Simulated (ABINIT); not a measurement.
The system is MnSe.

```
Se Mn
1.0
     0.00000    2.62885    2.62885
     2.62885    0.00000    2.62885
     2.62885    2.62885    0.00000
Se Mn
1 1
Cartesian
  2.6289 2.6289 2.6289
  0.0000 0.0000 0.0000
```

The cell is a database's computed one.

The cell isn't the ideal one: cell relaxed.

Base run:

| Item | Value |
| --- | --- |
| Program | ABINIT 10.8.3 (patched build) |
| Functional | PBEsol |
| Potentials or basis | PseudoDojo NC SR PBEsol v0.4.1 standard |
| Cutoff | 1306 eV |
| k mesh | 6 × 6 × 6 |
| Occupations | fermi-dirac, width 0.05 eV |
| Spin | collinear spin, ferromagnetic start |
| Starting moments | [0.0, 4.0] μB |

Its results: pressure 0.0 GPa; net moment 4.45 μB per cell; site moments Se +0.06; Mn +3.86 μB.

Task: The run is repeated on the same cell with these changes: k mesh from 6 × 6 × 6 to 6 × 6 × 6, with 4 shifts. What comes out?

Result: Pressure -0.7 GPa; net moment 4.36 μB per cell; site moments Se +0.06; Mn +3.80 μB.

Caveats: a cell with one magnetic atom can't hold antiferromagnetic order, which such compounds often take.

Timing: of two timed runs behind this (inputs of 2 atoms), the shorter took 27 s of wall time and the longer 14 min, on 1 to 4 threads or MPI ranks of AMD EPYC 7R43 (Zen 3) or Intel Xeon 6975P-C (Granite Rapids). Among them: PBEsol single point, 27 s on 4 MPI ranks. The hosts were shared, so the times are rough.
